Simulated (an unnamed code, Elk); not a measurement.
Deep levels in DyMg

```yaml
crystal:
  lattice:
    - [3.78600, 0.00000, 0.00000]
    - [0.00000, 3.78600, 0.00000]
    - [0.00000, 0.00000, 3.78600]
  atoms:
    - { symbol: Dy, position: [0.00000, 0.00000, 0.00000] }
    - { symbol: Mg, position: [0.50000, 0.50000, 0.50000] }
```

Atom numbers follow the list: Dy1, Mg2.

The cell is COD entry 1524929, as deposited and not checked against the literature; nothing was relaxed.

Semilocal functionals without a Hubbard term describe localised f shells poorly; where the shell is localised, the real material differs.

Runs of this kind can end on a higher state of the open shell or of the magnetic order, so this needn't be the ground state of the method.

Level of theory: Elk 11.2.3 with local patches, DFT, PBE, all-electron APW+lo, Dirac cores, scalar-relativistic bands.

Numerical set-up: a Γ-centred 9×9×9 k mesh, Fermi–Dirac smearing of 0.0272 eV, R·Kmax = 8 on the mean sphere radius, lmax = 10, spin-polarised from start moments Dy1 up, ending with a cell moment of 4.77 μB; Elk's stock basis has no local orbital for empty d or f shells, so empty levels can lie too high; the unnamed code's LAPW agrees with Elk's plain run of this crystal in finding no gap and within 0.2 μB a magnetic atom in the moment (where the two part, Elk's levels and gaps are left out).

Levels are Kohn–Sham eigenvalues in eV below the Fermi level. Cores are solved by the Dirac equation on point nuclei, without Breit or QED terms; the bands are scalar-relativistic. These are initial-state values: measured binding energies are usually larger (except deep s levels of the heaviest atoms), while splittings and shifts carry over better.

Dy1 (sphere radius 2.80 bohr, 64.14 e inside): 1s 53601.8, 2s 8920.2, 2p1/2 8482.7, 2p3/2 7682.4, 3s 1984.98, 3p1/2 1794.33, 3p3/2 1628.14, 3d3/2 1300.83, 3d5/2 1264.54, 4s 391.69, 4p1/2 316.48, 4p3/2 279.27, 4d3/2 155.49, 4d5/2 148.74

(1) List the core levels of Mg2.

(2) What are the spin–orbit splittings of the core shells of Dy1?

Answers

(1) 1s 1255.01.

(2) 2p 800.3 eV, 3p 166.2 eV, 3d 36.3 eV, 4p 37.2 eV, 4d 6.8 eV.

Wall time with 2 atoms in the input: unnamed code, 56 s, on one thread (processor not recorded). Time covers all that its run computed. The unnamed code was a development build.
